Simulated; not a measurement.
# RbAlF$_{4}$: the gap from level to level

A database entry relaxed whole under r2SCAN at zero pressure (P4/mmm, No. 123):

```
Rb Al F
1.0
     3.65898    0.00000    0.00000
     0.00000    3.65898    0.00000
     0.00000    0.00000    6.26735
Rb Al F
1 1 4
Direct
  0.50000 0.50000 0.50000
  0.00000 0.00000 0.00000
  0.50000 0.00000 0.00000
  0.00000 0.50000 0.00000
  0.00000 0.00000 0.28135
  0.00000 0.00000 0.71865
```

Its volume is 13.98 Å³ an atom, -0.6 % against the entry's 14.07, a cell as deposited in COD (1982).

Single points on this cell with plane-wave PAW DFT (r2SCAN 500 eV, hybrids 420 eV; fermi-dirac occupations of width 0.020 eV; no moments): r2SCAN on a 8×8×6 Γ-centred mesh; HSE06 on a 6×6×4 Γ-centred mesh; PBE0 on a 6×6×4 Γ-centred mesh.

Task: What does each level give for gap and charges?

Result: The runs give:

```json
{"level": "r2SCAN", "gap (eV), or kind": "8.06", "pressure (GPa)": "0.0", "Bader charge of Rb (e)": "+0.92", "Bader charge of Al (e)": "+2.65", "Bader charge of F (e)": "-0.89"}
{"level": "HSE06", "gap (eV), or kind": "9.40", "pressure (GPa)": "1.0", "Bader charge of Rb (e)": "+0.93", "Bader charge of Al (e)": "+2.64", "Bader charge of F (e)": "-0.89"}
{"level": "PBE0", "gap (eV), or kind": "10.17", "pressure (GPa)": "0.9", "Bader charge of Rb (e)": "+0.93", "Bader charge of Al (e)": "+2.64", "Bader charge of F (e)": "-0.89"}
```

Under r2SCAN the gap is 8.06 eV, over mesh and band path. HSE06 moves it by +1.35 eV and PBE0 by +2.12 eV; PBE0 keeps its exact exchange at long range, which widens the gap over HSE06's by 0.77 eV on their common mesh.

Caveats: the relaxation kept the start's symmetry; HSE06 is read on its mesh and at the zone's corners, PBE0 on its mesh alone; hybrid pressures are good to a few tenths of a GPa; pressure is positive in compression.

Time and hardware: 4 timed runs behind this (inputs of 6 atoms) needed 32 s to 2.5 min of wall time each, on 2 threads of Arm Neoverse V2. Launch command: `dft run input.yaml --threads 2 --pin off --max-ram 5632MiB --backend cpu --events-out ev --progress --plain --runs-dir out`. The hosts were shared, so the times are rough. The program was a development build.
